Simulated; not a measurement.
Method: DFT PBE, scalar-relativistic, plane waves, PAW. Settings: cutoff 420 eV, Γ-centred meshes no coarser than 0.19 Å⁻¹ for metals and 0.3 Å⁻¹ for insulators (2π included), Gaussian smearing.

These are static lattice energies at zero pressure. Only the structures computed here compete, so a lower one can exist. The k mesh leaves about 4 meV/atom of noise in metals. No run is spin-polarised.

5 distinct structures were compared, and only named types are asked about.

(1) Which is lower for Ca₃Pd, the BiF3 (D0_3) or the TiAl3 (D0_22) structure, and by how much?

(2) Which is lower for Ca₃Pd, the TiAl3 (D0_22) or the Cu3Au (L1_2) structure, and by how much?

(3) Which is lower for Ca₃Pd, the BiF3 (D0_3) or the Cu3Au (L1_2) structure, and by how much?

Results:

(1) The TiAl3 (D0_22) structure, by 21 meV/atom. It takes 29.5 Å³/atom against 29.0.

(2) The Cu3Au (L1_2) structure, by 39 meV/atom. It takes 29.2 Å³/atom against 29.5.

(3) The Cu3Au (L1_2) structure, by 60 meV/atom. It takes 29.2 Å³/atom against 29.0.

Cost: 8 of the runs behind this (PBE cell relaxation) needed 4.3 s to 14 min of wall time each (median 50 s), on 1 to 2 threads of various Arm Neoverse and Intel Xeon processors. The hosts were shared, and the program was a development build.
